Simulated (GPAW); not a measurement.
Set up this calculation in GPAW 26.7.0, as an ASE script.

| Quantity | Value |
| --- | --- |
| Task | relaxation of cell and atoms |
| Functional | PBEsol |
| Dispersion | D4 |
| Potentials or basis | PAW data sets generated in the run's folder for this functional |
| Cutoff | 800 eV |
| Basis | pw |
| k mesh | 7 × 7 × 6 |
| Occupations | fermi-dirac, width 0.05 eV |
| Spin | no spin polarisation |
| Maxiter | 150 |
| Optimizer | BFGS |
| Fmax | 0.02 eV/Å |
| Max steps | 60 |
| Convergence | density=1e-05 forces=0.0001 |

The system is MgB2.

```xyz
3
Lattice="3.0850 0.0000 0.0000 -1.5425 2.6717 0.0000 0.0000 0.0000 3.5230" Properties=species:S:1:pos:R:3 pbc="T T T"
Mg    0.0000    0.0000    0.0000
B     1.5425    0.8906    1.7615
B     0.0000    1.7811    1.7615
```

These files were run (other wordings do the same):

run.py

```python
from ase import Atoms
from ase.calculators.mixing import SumCalculator
from ase.filters import FrechetCellFilter
from ase.io import write
from ase.optimize import BFGS
from dftd4.ase import DFTD4
from gpaw import GPAW, PW, setup_paths

setup_paths.insert(0, '.')

atoms = Atoms(['Mg', 'B', 'B'],
              cell=[[3.085, 0.0, 0.0],
                    [-1.5425, 2.6716883707, 0.0],
                    [0.0, 0.0, 3.523]],
              scaled_positions=[[0.0, 0.0, 0.0],
                                [0.6666666667, 0.3333333333, 0.5],
                                [0.3333333333, 0.6666666667, 0.5]],
              pbc=True)

calc = GPAW(mode=PW(800),
            xc='PBEsol',
            kpts={'size': (7, 7, 6), 'gamma': True},
            occupations={'name': 'fermi-dirac', 'width': 0.05},
            nbands=17,
            convergence={'density': 1e-05, 'forces': 0.0001},
            maxiter=150,
            txt='gpaw.txt')
atoms.calc = SumCalculator([calc, DFTD4(method='pbesol')])
opt = BFGS(FrechetCellFilter(atoms), trajectory='relax.traj', logfile='-')
done = opt.run(fmax=0.02, steps=60)
calc.write('gs.gpw')
write('result.traj', atoms)
print('Converged:', done)
print('Cell:', atoms.cell.cellpar().round(4))
print('Volume:', round(atoms.get_volume(), 4))
print(atoms.get_scaled_positions().round(5))
```

Potentials or basis: PAW data sets generated in the run's folder for this functional, pw.

The run is started by

```sh
$ gpaw-setup -f PBEsol B Mg
$ OMP_NUM_THREADS=1 python run.py
```

It gave:

The relaxed volume is 9.34 Å³/atom and the relaxed cell is a = 3.049 Å, b = 3.049 Å, c = 3.478 Å, α = 90.00°, β = 90.00°, γ = 120.00°. The space group after relaxing (to 0.05 Å) is P6/mmm (No. 191). The energy gained by relaxing is 5.8 meV/atom, the ionic steps are 7 and the pressure after relaxing is -0.1 GPa. The band gap on the k mesh is none (metal or under the smearing width). The dispersion energy per atom is -0.129 eV.

Caveat: the real-space grid changes only in steps as the cell moves; pairwise dispersion overbinds metals, which lowers pressure and volume.

It took 4.8 min on 1 thread of Intel(R) Xeon(R) Processor @ 2.50GHz (Skylake/Cascade Lake), on a shared host, peak memory 0.32 GiB.
